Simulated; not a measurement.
Runs of the program on LuSb. The structure is cubic, space group Fm-3m (No. 225). Conventional cell: a = 6.079 Å, b = 6.079 Å, c = 6.079 Å, α = 90.00°, β = 90.00°, γ = 90.00°. Lu (site symmetry m-3m) has 6 Sb at 3.04 Å as nearest neighbours. Sb (site symmetry m-3m) has 6 Lu at 3.04 Å as nearest neighbours. The cell is a database's computed one.

```tsv
task	level	spin	cell	k mesh	points for each segment of the path	gap on the mesh (eV)	pressure (GPa)	relaxed volume (Å³/atom)
band structure	RPBE	off	as given	8 × 8 × 8	14	none	2.4	-
relaxation of cell and atoms	PBEsol	off	relaxed	8 × 8 × 8	-	none	0.0	(a)
relaxation of cell and atoms	revPBE	off	relaxed	8 × 8 × 8	-	none	0.0	28.94
band structure	LDA	SOC, no magnetisation	as given	6 × 6 × 6	14	none	-5.0	-
band structure	BLYP	off	as given	8 × 8 × 8	14	none	(b)	-
```

Alike in all rows: potentials or basis built-in PAW; cutoff (eV) 420; smearing fermi-dirac 0.05 eV.

Question: Estimate the missing entries.

Answer: (a) 26.98; (b) 3.7.

Caveats: the PAW data sets come from PBE, with cores solved anew for the run's functional, which leaves a small shift of forces and pressure; spin-orbit coupling is left out, which moves the levels of the heavy elements (some runs); the plane-wave basis is chosen anew once the cell has moved, so the energies of steps on either side of that aren't comparable (some runs).

A k mesh can miss the band edges, and rows without SOC leave out spin-orbit coupling on Lu, Sb.

A gap of «none» marks a metal or a gap under the smearing width.

Runs at the PBE level aren't shown here.

Wall time of the runs with 2 atoms in the input: RPBE band structure, 2.2 s; BLYP band structure, 2.6 s; PBEsol cell relaxation, 4.6 s; revPBE cell relaxation, 4.7 s; LDA band structure with spin-orbit coupling, 17 s. They ran on 2 threads of Intel Xeon Platinum 8488C (Sapphire Rapids). Each time covers all that its run computed. The hosts were shared, so the times are rough. The program was a development build.
